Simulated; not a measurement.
Input of a run:

File input.yaml:

```yaml
crystal:
  lattice:
    - [0.0, 2.92585, 2.92585]
    - [2.92585, 0.0, 2.92585]
    - [2.92585, 2.92585, 0.0]
  atoms:
    - { symbol: Hg, position: [0.0, 0.0, 0.0] }
    - { symbol: S, position: [0.75, 0.75, 0.75] }
kpoints:
  mp_grid: { grid: [8, 8, 8] }
scf:
  occupations: { method: fermi_dirac, width: 0.05 }
hamiltonian:
  xc: pbesol
  pseudopotentials: { kind: all_electron, lapw: { basis_error: 0.001 } }
output:
  forces: true
  stress: true
  eigenvalues: true
  populations: true
```

Potentials or basis: all-electron LAPW, scalar-relativistic.

Run with:

```sh
$ dft run input.yaml --threads 1 --pin off --max-ram 3072MiB --backend cpu --events-out ev --progress --plain --runs-dir out
```

**Question.** What does it give for the Loewdin charges?

**Answer.** Hg +1.13; S -0.90 e.

**Question.** Estimate the pressure.

**Answer.** 0.8 GPa.

 Spin-orbit coupling is left out, which matters for the levels of Hg.

Run time: the PBEsol single point behind this (2 atoms in its input) needed 18 s on one thread of AMD EPYC 7R43 (Zen 3), with a peak memory of 0.34 GiB. The host was shared, so the time is rough. The program was a development build.
